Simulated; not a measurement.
# Rb2O: the band gap up the ladder of functionals

The task here is to estimate one member of a computed series from the others.

Program: an electronic-structure code. PAW datasets, plane waves. No spin polarisation and no zero-point or thermal motion.

### The structure to begin with

The cell was relaxed beforehand with r2SCAN.

The symmetry is R-3m (No. 166, trigonal); conventional cell a = 4.765 Å, c = 11.718 Å, 25.60 Å³ an atom. Rb has 4 O at 2.92–2.93 Å; O has 8 Rb at 2.92–2.93 Å.

Structure file:

```
Rb O
1.0
     2.38258    1.37559    3.90598
    -2.38258    1.37559    3.90598
     0.00000   -2.75117    3.90598
Rb O
2 1
Direct
  0.24995 0.24995 0.24995
  0.75005 0.75005 0.75005
  0.00000 0.00000 0.00000
```

The first run:

The input, input.yaml:

```yaml
crystal:
  lattice:
    - [2.3825835518, 1.375585255, 3.9059830621]
    - [-2.3825835518, 1.375585255, 3.9059830621]
    - [0.0, -2.75117051, 3.9059830621]
  atoms:
    - { symbol: Rb, position: [0.2499497612, 0.2499497612, 0.2499497612] }
    - { symbol: Rb, position: [0.7500502388, 0.7500502388, 0.7500502388] }
    - { symbol: O, position: [0.0, 0.0, 0.0] }
kpoints:
  mp_grid: { grid: [6, 6, 6] }
  band_path:
    path:
      - [[0.0, 0.0, 0.0], [0.5, 0.5, 0.5], [0.7506490334458, 0.2493509665542, 0.5]]
      - [[0.5, -0.2493509665542, 0.2493509665542], [0.5, 1.150372447028e-16, 4.310637794626e-17], [0.0, 0.0, 0.0], [0.3746754832771, -0.3746754832771, -2.920814725033e-19]]
      - [[0.6253245167229, 6.614209484447e-18, 0.3746754832771], [0.5, 5.662121286679e-17, 0.5], [0.0, 0.0, 0.0]]
    npoints: 10
hamiltonian:
  xc: pbe
scf:
  occupations: { method: fermi_dirac, width: 0.02 }
  n_extra_bands: 4
output:
  forces: true
  stress: true
  eigenvalues: true
```

Command:

```console
$ dft run input.yaml --threads 2 --pin off --max-ram 2211MiB --backend cpu --events-out ev --progress --plain --runs-dir out
```

Steps of the session up to this table: PBE bands along the symmetry lines; Single point with r2SCAN; Single point with HSE06; PBE+SOC; PBE0; LDA at the same geometry; G0W0 on PBE; One-shot GW from PBE; DDH-PBE0; HSE06+SOC at the same geometry; Single point with Hartree-Fock; r2SCAN0.

One table of the session follows, with a row left open; its other results are not shown here.

| level | gap (eV) |
| --- | --- |
| PBE | 1.49 |
| r2SCAN | 1.82 |
| HSE06 | 2.68 |
| PBE+SOC | 1.48 |
| PBE0 | 3.40 |
| LDA | 1.28 |
| G0W0@PBE (229 empty bands) | 2.42 |
| G0W0@PBE (569 empty bands) | ? |
| DDH-PBE0 | 3.69 |
| HSE06+SOC | 2.68 |
| Hartree-Fock | 9.55 |
| r2SCAN0 | 3.57 |

Q: Estimate the row for G0W0@PBE (569 empty bands) from the others.

As computed: gap (eV): 2.57. In the column «gap (eV)» it lies between G0W0@PBE (229 empty bands) (2.42) and HSE06 (2.68).

Meshes: PBE 6×6×6, r2SCAN 6×6×6, HSE06 4×4×4, PBE+SOC 6×6×6, PBE0 4×4×4, LDA 6×6×6, DDH-PBE0 4×4×4, HSE06+SOC 4×4×4, Hartree-Fock 4×4×4, r2SCAN0 4×4×4

LDA gives the least gap, 1.28 eV, and Hartree-Fock the largest, 9.55 eV. PBE reaches 58 % of the G0W0@PBE value, and r2SCAN 71 %. PBE0 lies 0.72 eV above HSE06, which differs from it by screening the long-range exchange. Hartree-Fock lies above G0W0@PBE by 7.0 eV. G0W0 here is at a finite number of bands, screening cutoff and k mesh, not at the basis limit.

To keep in mind: Warnings in the runs' records: stress exchange threshold loose, stress scf threshold loose.

Cost: 12 timed runs behind this (inputs of 3 atoms) took 2.7 s to 23 min of wall time each (median 67 s), on 2 threads of Arm Neoverse N1. Among them: LDA single point, 2.7 s; PBE band structure, 4.1 s; r2SCAN single point, 7.5 s; PBE0 single point, 60 s; HSE06 single point, 62 s; r2SCAN0 single point, 94 s. The times give a sense of scale, and aren't a controlled comparison. The hosts were shared with other jobs. The program was a development build.
